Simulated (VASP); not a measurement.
Runs of VASP 6.6.1 on W7S16 (a cell with a defect). The cell holds a defect, 23 atoms: a = 6.306 Å, b = 6.306 Å, c = 12.323 Å, α = 90.00°, β = 90.00°, γ = 120.00°. 

```tsv
task	level	potentials or basis	fixed moment (μB)	cell	k mesh	grid for exact exchange (PRECFOCK)	screening parameter	mesh quality	moment (μB)	largest force (eV/Å)
relaxation of the atoms	PBEsol	VASP PAW PBE potentials, release 64 (W_sv, S)	3	atoms relaxed from: atoms moved at random, drawn with an rms of 0.05 Å	3 × 3 × 2	-	-	coarse	3.00	0.03
single point	HSE06	VASP PAW PBE potentials, release 64 (W_sv, S)	3	as given	2 × 2 × 2	Fast	0.2 1/A	coarse	3.00	0.46
single point	PBEsol	VASP PAW PBE potentials, release 64 (W_sv, S)	-	as given	3 × 3 × 2	-	-	coarse	(a)	0.33
single point	LDA	VASP PAW LDA potentials, release 64 (W_sv, S)	3	as given	3 × 3 × 2	-	-	coarse	3.00	0.19
single point	PBEsol	VASP PAW PBE potentials, release 64 (W_sv, S)	1	as given	3 × 3 × 2	-	-	coarse	1.00	0.30
single point	PBEsol	VASP PAW PBE potentials, release 64 (W_sv, S)	3	as given	4 × 4 × 2	-	-	not flagged	3.00	(b)
```

Alike in all rows: spin collinear, ferromagnetic start; cutoff (eV) 350; smearing gaussian 0.03 eV.

Fill in the values left out.

(a) 0.78; (b) 0.12.

Caveats: some runs use coarse meshes; the PAW data sets were made with another functional, which shifts forces and pressure a little (some runs); the total moment is fixed, so each spin has its own Fermi level (some runs).

Wall times with 23 atoms in the input: LDA single point, 5.9 min; PBEsol single point (3 runs), 5.9 to 12 min each; HSE06 single point, 41 min; PBEsol relaxation, 45 min. They ran on 4 MPI ranks of Intel Xeon Platinum 8488C (Sapphire Rapids). Launch command: `mpirun -np 4 vasp_std > vasp.out`. This isn't a like-for-like benchmark. The hosts were shared, so the times are rough.
